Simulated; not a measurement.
Choice of functional: ScPt

```yaml
crystal:
  lattice:
    - [3.28943, 0.00000, 0.00000]
    - [0.00000, 3.28943, 0.00000]
    - [0.00000, 0.00000, 3.28943]
  atoms:
    - { symbol: Sc, position: [0.50000, 0.50000, 0.50000] }
    - { symbol: Pt, position: [0.00000, 0.00000, 0.00000] }
```

Atom numbers follow the list: Sc1, Pt2.

Conventional cell: a = 3.289 Å, b = 3.289 Å, c = 3.289 Å, α = 90.00°, β = 90.00°, γ = 90.00°. Sc (atom 1) has 8 Pt at 2.85 Å as nearest neighbours. Pt (atom 2) is surrounded by 8 Sc at 2.85 Å.

The cell is the one relaxed in the Materials Project (mp-892), not relaxed further here; entries there can be hypothetical.

Spin polarisation is left out, and whether a magnetic state lies lower isn't shown here.

Spin–orbit coupling is left out, though it moves levels of the heavy atoms by tenths of an eV or more.

One fixed cell is solved with several functionals by full-potential LAPW, scalar-relativistically. A positive pressure means that the functional wants a larger cell.

The runs use a Γ-centred 12×12×12 k mesh, Fermi–Dirac smearing of 0.08 eV, basis error target 1 meV/atom, no spin polarisation.

| setting | P (GPa) | lowest level at Γ above −25 eV, from the valence-band top or, without a gap, the Fermi level (eV) |
| --- | --- | --- |
| PBE | 1.95 | -7.98 |
| LDA | -7.82 | -7.97 |
| PBEsol | -3.71 | -8.00 |
| r²SCAN | -0.54 | -8.42 |

Time and hardware: 4 timed runs behind this (inputs of 2 atoms) took 23 to 38 s of wall time each, on one thread of Intel Xeon 6975P-C (Granite Rapids), where recorded. Launch command: `dft run input.yaml --threads 1 --pin off --max-ram 2048MiB --backend cpu --events-out ev --progress --plain --runs-dir out`. Some hosts were shared, so the times are rough. The program was a development build.
